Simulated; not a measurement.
CsCl (Pm-3m): r²SCAN against PBEsol and LDA

```
CELL_PARAMETERS angstrom
4.14018 0.00000 0.00000
0.00000 4.14018 0.00000
0.00000 0.00000 4.14018
ATOMIC_POSITIONS crystal
Cs 0.00000 0.00000 0.00000
Cl 0.50000 0.50000 0.50000
```

This cell (35.48 Å³ an atom) was relaxed by PAW under r²SCAN, and each functional gets its own cell relaxed so. Quantity: harmonic phonons by finite displacements (no LO-TO term; negative means unstable), on a 2×2×2 q mesh.

Runs: (1) r²SCAN, all-electron LAPW, scalar-relativistic; k mesh 6×6×6, fixed occupations, basis error target 1 meV/atom. (2) PBEsol, all-electron LAPW, scalar-relativistic; k mesh 6×6×6, fixed occupations, basis error target 1 meV/atom. (3) LDA, all-electron LAPW, scalar-relativistic; k mesh 6×6×6, fixed occupations, basis error target 0.5 meV/atom.

Under r²SCAN: highest mode = 147 cm⁻¹, lowest at X = 39.7 cm⁻¹, lowest at M = 35.5 cm⁻¹, lowest at R = 62.4 cm⁻¹, highest at Γ = 94.7 cm⁻¹.

Task: Which way does PBEsol move the volume, and by how much?

Result: a = 4.065 Å, 33.59 Å³ an atom: 5.3 % smaller.

Task: What does PBEsol give for these quantities?

Result: 

```json
{"quantity": "highest mode", "r²SCAN": "147 cm⁻¹", "PBEsol": "147 cm⁻¹", "change": "under 1 %"}
{"quantity": "lowest at X", "r²SCAN": "39.7 cm⁻¹", "PBEsol": "38.7 cm⁻¹", "change": "-2 %"}
{"quantity": "lowest at M", "r²SCAN": "35.5 cm⁻¹", "PBEsol": "33.9 cm⁻¹", "change": "-5 %"}
{"quantity": "lowest at R", "r²SCAN": "62.4 cm⁻¹", "PBEsol": "61.7 cm⁻¹", "change": "-1 %"}
{"quantity": "highest at Γ", "r²SCAN": "94.7 cm⁻¹", "PBEsol": "93.6 cm⁻¹", "change": "-1 %"}
```

Task: Which way does LDA move the volume, and by how much?

Result: a = 3.969 Å, 31.27 Å³ an atom: 11.9 % smaller.

Task: What does LDA give for these quantities?

Result: 

```csv
quantity,r²SCAN,LDA,change
highest mode,147 cm⁻¹,158 cm⁻¹,+8 %
lowest at X,39.7 cm⁻¹,47.0 cm⁻¹,+18 %
lowest at M,35.5 cm⁻¹,42.1 cm⁻¹,+19 %
lowest at R,62.4 cm⁻¹,68.2 cm⁻¹,+9 %
highest at Γ,94.7 cm⁻¹,111 cm⁻¹,+17 %
```

Wall times, where recorded: LDA phonon run, 1.8 min on one thread of Intel Xeon 6975P-C (Granite Rapids); PBEsol phonon run, 1.8 min on 2 threads of Arm Neoverse V1; r2SCAN phonon run, 3.2 min on one thread of Intel Xeon Platinum 8488C (Sapphire Rapids). Launch command of the longest: `dft run input.yaml --threads 1 --pin off --max-ram 3072MiB --backend cpu --events-out ev --progress --plain --runs-dir out`. Each time covers all that its run computed. The hosts were shared with other jobs. The program was a development build.
